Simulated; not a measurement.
Input and command of a calculation (plane waves; scalar-relativistic PAW potentials unless the input names others):

```yaml
crystal:
  lattice:
    - [0.0, 2.9627786867, 2.9627786867]
    - [2.9627786867, 0.0, 2.9627786867]
    - [2.9627786867, 2.9627786867, 0.0]
  atoms:
    - { symbol: Cd, position: [0.0, 0.0, 0.0] }
    - { symbol: S, position: [0.25, 0.25, 0.25] }
basis:
  ecutwfc: 420
kpoints:
  mp_grid: { grid: [8, 8, 8] }
hamiltonian:
  xc: pbe
scf:
  occupations: { method: fixed }
  max_iter: 80
output:
  forces: true
  eigenvalues: true
  stress: true
```

```bash
dft run input.yaml --threads 1 --pin off --max-ram 2560MiB --backend cpu --events-out ev --progress --plain --runs-dir out
```

Abridged log:
```
Basis set: ecut = 420 eV, 965 PW (Γ), exchange–correlation on 60×60×60 points (8 copies of the dense FFT grid, shifted against one another)
Bands: 17, of which v1, the nominal top of the filled ones, is band 13 counted from 1 (12 counted from 0)
Symmetry: 24 space group operations
k-points: 29 of 512 (time reversal used)
SCF iter   1: F=—  HF=-9157.827789 eV  |F-HF|=—  |Δ(HF+E_count)|=         —  Δρ=6.00e-4  dr2=3.08e-4  ethr=1.77e-3  ⟨swp⟩=4.9  Hψ=2120  notcnv=0  defer=55
SCF iter   2: F=—  HF=-9157.828392 eV  |F-HF|=—  |Δ(HF+E_count)|=   6.02e-4  Δρ=3.34e-4  dr2=3.59e-5  ethr=1.18e-6  ⟨swp⟩=3.2  Hψ=1323  notcnv=0  defer=55
SCF iter   3: F=—  HF=-9157.828427 eV  |F-HF|=—  |Δ(HF+E_count)|=   3.49e-5  Δρ=1.16e-4  dr2=3.39e-6  ethr=1.38e-7  ⟨swp⟩=2.0  Hψ=725  notcnv=0  defer=55
SCF iter   4: F=—  HF=-9157.828445 eV  |F-HF|=—  |Δ(HF+E_count)|=   1.83e-5  Δρ=3.67e-5  dr2=3.25e-7  ethr=1.30e-8  ⟨swp⟩=2.0  Hψ=754  notcnv=0  defer=55
SCF iter   5: F=-9157.828447 eV  HF=-9157.828447 eV  |F-HF|=4.65e-8  |Δ(HF+E_count)|=   2.38e-6  Δρ=5.02e-6  dr2=1.54e-8  ethr=1.25e-9  ⟨swp⟩=2.0  Hψ=754  notcnv=0  defer=56
SCF iter   6: F=-9157.828447 eV  HF=-9157.828447 eV  |F-HF|=1.45e-9  |Δ(HF+E_count)|=   5.53e-8  Δρ=2.08e-6  dr2=1.79e-9  ethr=5.91e-11  ⟨swp⟩=5.1  Hψ=2358  notcnv=0
SCF 1 converged in 6 iterations: F = -9157.828447 eV  dr2 = 1.79e-9
SCF converged after 6 iterations
Free energy (F): -9157.828447 eV
Harris-Foulkes:  -9157.828447 eV  (|F-HF|=1.45e-9)
Internal energy: -9157.828447 eV  (E = F + TS)
E sigma→0 (E₀):  -9157.828447 eV
Fermi energy:    6.260733 eV
--- Forces (eV/Å), atoms counted from 1 ---
  atom   1  Cd     0.00000000     0.00000000     0.00000000
  atom   2  S      0.00000000     0.00000000     0.00000000
--- Stress (GPa, compression-positive) ---
        0.029917       0.000000       0.000000
        0.000000       0.029917       0.000000
        0.000000       0.000000       0.029917
  P = ⅓ Tr σ = 0.0299 GPa (0.299 kbar)
```

One setting here is unusual or wrong in general: fixed occupations typed without regard to the gap (scf.occupations: {"method": "gaussian", "width": 0.02} → {"method": "fixed"}). For this cell it did little harm to the result: the run converged in 6 SCF iterations with an energy at zero smearing within 0.01 meV/atom of the reference's, pressure 0.03 GPa, largest force 0.000 eV/Å, gap on the mesh 1.04 eV. A reference run on usual settings, whose relaxation ended at this geometry, converged, and the end of its own relaxation has pressure 0.03 GPa, largest force 0.000 eV/Å, gap on the mesh 1.04 eV.

The run took 1.1 s on 1 thread of Intel(R) Xeon(R) 6975P-C (Granite Rapids) (shared host), peak memory 0.34 GiB.